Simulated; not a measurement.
The calculation used DFT PBE, scalar-relativistic, plane waves, PAW. All cells share a 420 eV cutoff and Γ-centred k meshes spaced at most about 0.3 Å⁻¹ (about 0.25 or finer for metals, 2π included). No spin polarisation.

Each guess is relaxed in cell and atoms at zero pressure, on a coarse mesh first where it starts far from rest and then on a converged one. The steps can't lower the symmetry of the start, but it can rise. Energies are static (0 K, no zero-point motion).

Two unrelaxed guesses for Sn4As3:

A.

```cif
data_structure
_symmetry_space_group_name_H-M 'P-62m'
_symmetry_Int_Tables_number 189
_cell_length_a 6.8682
_cell_length_b 6.8682
_cell_length_c 4.5060
_cell_angle_alpha 90.000
_cell_angle_beta 90.000
_cell_angle_gamma 120.000
_cell_volume 184.08
loop_
_atom_site_label
_atom_site_type_symbol
_atom_site_symmetry_multiplicity
_atom_site_Wyckoff_symbol
_atom_site_fract_x
_atom_site_fract_y
_atom_site_fract_z
_atom_site_occupancy
Sn1 Sn 2 c 0.33333 0.66667 0.00000 1
Sn2 Sn 1 b 0.00000 0.00000 0.50000 1
Sn3 Sn 1 a 0.00000 0.00000 0.00000 1
As1 As 3 g 0.69726 0.00000 0.50000 1
```

B.

```cif
data_structure
_symmetry_space_group_name_H-M 'F-43m'
_symmetry_Int_Tables_number 216
_cell_length_a 9.4919
_cell_length_b 9.4919
_cell_length_c 9.4919
_cell_angle_alpha 90.000
_cell_angle_beta 90.000
_cell_angle_gamma 90.000
_cell_volume 855.19
loop_
_atom_site_label
_atom_site_type_symbol
_atom_site_symmetry_multiplicity
_atom_site_Wyckoff_symbol
_atom_site_fract_x
_atom_site_fract_y
_atom_site_fract_z
_atom_site_occupancy
Sn1 Sn 16 e 0.37383 0.12617 0.37383 1
As1 As 4 b 0.50000 0.00000 0.00000 1
As2 As 4 d 0.25000 0.25000 0.75000 1
As3 As 4 c 0.25000 0.25000 0.25000 1
```

Task: Do they relax into the same structure? If not, which is lower?

Result: No. A ends lower, by 0.86 eV/atom. A: P-62m at 26.3 Å³/atom → P-62m at 25.1 Å³/atom; B: F-43m at 30.5 Å³/atom → F-43m at 36.8 Å³/atom. Counting As atoms around Sn (those within 1.25 times the shortest such distance or 1.15 times the sum of covalent radii; a plus sign parts nearer from farther groups; the shortest distance is added where it is long for a bond; a slash parts the counts of unlike sites), the end of A has Sn 3+3/6 from 3.4 Å/12 from 4.0 Å and the end of B has Sn 1. End of A. Conventional cell: a = 5.943 Å, c = 5.753 Å. Sn on a site of symmetry -6 has 6 As at 3.35 Å and 6 Sn at 3.43 Å; around Sn on a site of symmetry -62m lie 3 As at 2.79 Å, 2 Sn at 2.88 Å and 3 As at 3.15 Å; As has 1 Sn at 2.79 Å, 4 As at 2.99 Å, 1 Sn at 3.15 Å and 4 Sn at 3.35 Å; 1 more site not described. End of B. Conventional cell: a = 10.097 Å. Sn is surrounded by 1 As at 2.55 Å, 3 Sn at 2.98 Å, 6 As at 4.14–4.26 Å and 3 Sn at 4.16 Å; As on its first site is surrounded by 12 Sn at 4.26 Å and 8 As at 4.37 Å (long contacts); As on its second site has 12 Sn at 4.14 Å and 4 As at 4.37 Å (long contacts); 1 more site not described.

Ends held by symmetry can be saddle points. Neither end is the lowest form computed: that has space group R-3m (No. 166), is reached from a cell as deposited in COD and lies 0.30 eV/atom below the better end. Even the lowest of the cells shown lies +0.23 eV/atom against the elements. In P-62m, F-43m an odd number of electrons in the primitive cell allows no gap without spin; a larger cell or a magnetic state could open one. Some candidate types were left out of the draw beforehand, so a known form may be missing.
